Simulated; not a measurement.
**Notes on KAlO$_{2}$**

```
CELL_PARAMETERS angstrom
0.00000 3.91710 3.91710
3.91710 0.00000 3.91710
3.91710 3.91710 0.00000
ATOMIC_POSITIONS crystal
Al 0.12500 0.12500 0.12500
Al 0.87500 0.87500 0.87500
K 0.37500 0.37500 0.37500
K 0.62500 0.62500 0.62500
O 0.00000 0.00000 0.00000
O 0.50000 0.00000 0.00000
O 0.00000 0.00000 0.50000
O 0.00000 0.50000 0.00000
```

Method: PBEsol, no spin polarisation; PAW, plane waves to 420 eV, 6×6×6 Γ-centred mesh, fermi-dirac occupations (width 0.1 eV), atoms fixed.

(1) Which orbitals make up the band edges?

(2) Is the cell too large or too small?

(3) What is the band gap?

(4) Give the Bader charges.


Answers

(1) Within 0.7 eV of the edges, the states project mainly on O p (97 %) below the gap and on K s (73 %) and O s (17 %) above it.

(2) The pressure is 6.9 GPa (compression positive), so with the atoms held at these fractions the cell would first expand.

(3) The gap is 3.18 eV, indirect (the least direct gap found is 3.19 eV).

(4) Bader charges in e: K +0.85, Al +2.53, O -1.69. In the mean Al gives up most and O takes most.

Timing: the run behind this (8 atoms in its input) took 51 s (wall time) on one thread (processor not recorded). The program was a development build.
